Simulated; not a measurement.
Wanted: the native input for a run.

```
Task                : band structure
Functional          : PBEsol
Potentials or basis : all-electron LAPW, relativistic spinors
Cutoff              : 227 eV (chosen from the basis error)
Basis error allowed : 0.002 eV/atom
k mesh              : 5 × 5 × 3
Occupations         : fermi-dirac, width 0.05 eV
Spin                : spin-orbit coupling, no magnetisation
```

Crystal: CdTe.

```
CELL_PARAMETERS angstrom
4.63327 0.00000 0.00000
-2.31663 4.01253 0.00000
0.00000 0.00000 7.60243
ATOMIC_POSITIONS crystal
Te 0.66667 0.33333 0.87464
Te 0.33333 0.66667 0.37464
Cd 0.66667 0.33333 0.50036
Cd 0.33333 0.66667 0.00036
```

Measurements of this composition are mostly on another form, of space group No. 216.

These files were run (other wordings do the same):

input.yaml

```yaml
crystal:
  lattice:
    - [4.6332671542, 0.0, 0.0]
    - [-2.3166335771, 4.012527058, 0.0]
    - [0.0, 0.0, 7.60243218]
  atoms:
    - { symbol: Te, position: [0.6666666667, 0.3333333333, 0.87463544] }
    - { symbol: Te, position: [0.3333333333, 0.6666666667, 0.37463544] }
    - { symbol: Cd, position: [0.6666666667, 0.3333333333, 0.50036456] }
    - { symbol: Cd, position: [0.3333333333, 0.6666666667, 0.00036456] }
kpoints:
  mp_grid: { grid: [5, 5, 3] }
  band_path:
    path:
      - [0.0, 0.0, 0.0]
      - [0.5, 0.0, 0.0]
      - [0.3333333333, 0.3333333333, 0.0]
      - [0.0, 0.0, 0.0]
      - [0.0, 0.0, 0.5]
      - [0.5, 0.0, 0.5]
      - [0.3333333333, 0.3333333333, 0.5]
      - [0.0, 0.0, 0.5]
    npoints: 6
scf:
  occupations: { method: fermi_dirac, width: 0.05 }
hamiltonian:
  xc: pbesol
  pseudopotentials: { kind: all_electron, lapw: { basis_error: 0.002 } }
magnetization:
  noncollinear: true
  spin_orbit: true
output:
  forces: true
  stress: true
  eigenvalues: true
```

Potentials or basis: all-electron LAPW, relativistic spinors.

Command:

```sh
$ dft run input.yaml --threads 2 --pin off --max-ram 8192MiB --backend cpu --events-out ev --progress --plain --runs-dir out
```

It gave:

```yaml
Pressure: -1.2 GPa
Band_gap_on_the_k_mesh: 0.31 eV, direct
Band_gap_along_the_path: 0.31 eV, direct
```

Wall time 2.9 min on 2 threads of Arm Neoverse V1, with other jobs on the host, peak memory 0.81 GiB.
